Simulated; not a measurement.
LDA, PBE, PBEsol and r²SCAN on ZnS

```
Zn S
1.0
     0.00000    2.70465    2.70465
     2.70465    0.00000    2.70465
     2.70465    2.70465    0.00000
Zn S
1 1
Direct
  0.00000 0.00000 0.00000
  0.75000 0.75000 0.75000
```

Atoms are numbered in the order listed.

The conventional cell has a = 5.409 Å, b = 5.409 Å, c = 5.409 Å, α = 90.00°, β = 90.00°, γ = 90.00°. Zn (atom 1) has 4 S at 2.34 Å as nearest neighbours. S (atom 2) is surrounded by 4 Zn at 2.34 Å.

The cell is COD entry 9000107, as deposited and not checked against the literature; nothing was relaxed.

One fixed cell is solved with several functionals by full-potential LAPW, scalar-relativistically. A positive pressure means that the functional wants a larger cell.

Sampling and basis: a Γ-centred 8×8×8 k mesh, Fermi–Dirac smearing of 0.01 eV, basis error target 0.25 meV/atom, no spin polarisation.

| setting | P (GPa) | gap over the k mesh and a high-symmetry path (eV) | lowest level at Γ above −25 eV, from the valence-band top or, without a gap, the Fermi level (eV) |
| --- | --- | --- | --- |
| PBE | 1.39 | ? | -13.12 |
| LDA | -4.73 | 1.85 | -13.10 |
| PBEsol | ? | 1.96 | -13.13 |
| r²SCAN | -0.82 | 2.66 | -13.65 |

(1) Fill in "P (GPa)" for the row "PBEsol".

(2) Fill in "gap over the k mesh and a high-symmetry path (eV)" for the row "PBE".

Answers

(1) -2.17.

(2) 2.10.

Cost: 4 timed runs behind this (inputs of 2 atoms) took 17 to 25 s of wall time each, on one thread of Arm Neoverse V1 (where recorded). Launch command: `dft run input.yaml --threads 1 --pin off --max-ram 2048MiB --backend cpu --events-out ev --progress --plain --runs-dir out`. Some hosts were shared, and the program was a development build.
